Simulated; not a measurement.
Crystal: Fe.

```xyz
1
Lattice="0.0000 1.9417 1.9651 1.4984 0.0000 1.9651 1.4984 1.9417 0.0000" Properties=species:S:1:pos:R:3 pbc="T T T"
Fe    0.0000    0.0000    0.0000
```

```yaml
Program: an electronic-structure code
Task: single point
Functional: PBE
Potentials_or_basis: built-in PAW
Cutoff: "420 eV (not typed: the program's choice for these potentials)"
k_mesh: 13 × 13 × 13
Occupations: fermi-dirac, width 0.05 eV
Spin: collinear spin, ferromagnetic start
Starting_moments: "[3.0] μB"
```

On this cell: pressure -1.1 GPa; net moment 2.17 μB per cell; site moments Fe +2.22 μB; band gap on the k mesh none (metal or under the smearing width).

The same run follows on a disturbed copy (cell strained at random at fixed volume):

```
Fe
1.0
     0.02266    1.95064    1.98371
     1.54059    0.03774    1.96369
     1.53438    1.92558    0.04203
Fe
1
Direct
  0.00146 0.98934 0.00323
```

What changes?

The energy (extrapolated to zero smearing) moves by +15.1 meV/atom; pressure 0.0 GPa; net moment 2.20 μB per cell; site moments Fe +2.25 μB; band gap on the k mesh none (metal or under the smearing width).

Stress tensor (GPa, compression positive):
```
-6.63 -0.95 -1.12
-0.95  4.36 -2.67
-1.12 -2.67  2.24
```

Of two timed runs behind this (PBE single point), the shorter took 4.7 s of wall time and the longer 16 s, on 2 threads of Arm Neoverse V2. Launch command: `dft run input.yaml --threads 2 --pin off --max-ram 5120MiB --backend cpu --events-out ev --progress --plain --runs-dir out`. The hosts were shared with other jobs. The program was a development build.
